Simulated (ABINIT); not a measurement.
Runs of ABINIT 10.8.3 (patched build) on BeSe. The structure is cubic, space group F-43m (No. 216). Conventional cell: a = 5.070 Å, b = 5.070 Å, c = 5.070 Å, α = 90.00°, β = 90.00°, γ = 90.00°. Se (site symmetry -43m) has 4 Be at 2.20 Å as nearest neighbours. Be (site symmetry -43m) has 4 Se at 2.20 Å as nearest neighbours. 

```csv
level,gap on the mesh (eV),pressure (GPa)
PBE,(c),5.3
PW91,(b),5.2
WC,(a),3.1
revPBE,2.68,7.0
BLYP,2.88,8.5
```

Alike in all rows: task single point; potentials or basis JTH PAW PBE v2.0; no spin polarisation; cell as given; k mesh 9 × 9 × 9; cutoff (eV) 626; smearing fermi-dirac 0.05 eV.

Task: Fill in the values left out.

Result: (a) 2.46; (b) 2.63; (c) 2.61.

Caveats: an odd mesh through Γ misses points on the zone boundary, where band edges often lie; the PAW data sets were made with another functional, which shifts forces and pressure a little (some runs).

A k mesh can miss the band edges, and the runs leave out spin-orbit coupling on Se.

Time and hardware: 5 timed runs behind this (inputs of 2 atoms) needed 13 to 17 s of wall time each (median 13 s), on one thread of Arm Neoverse V1. The hosts were shared, so the times are rough.
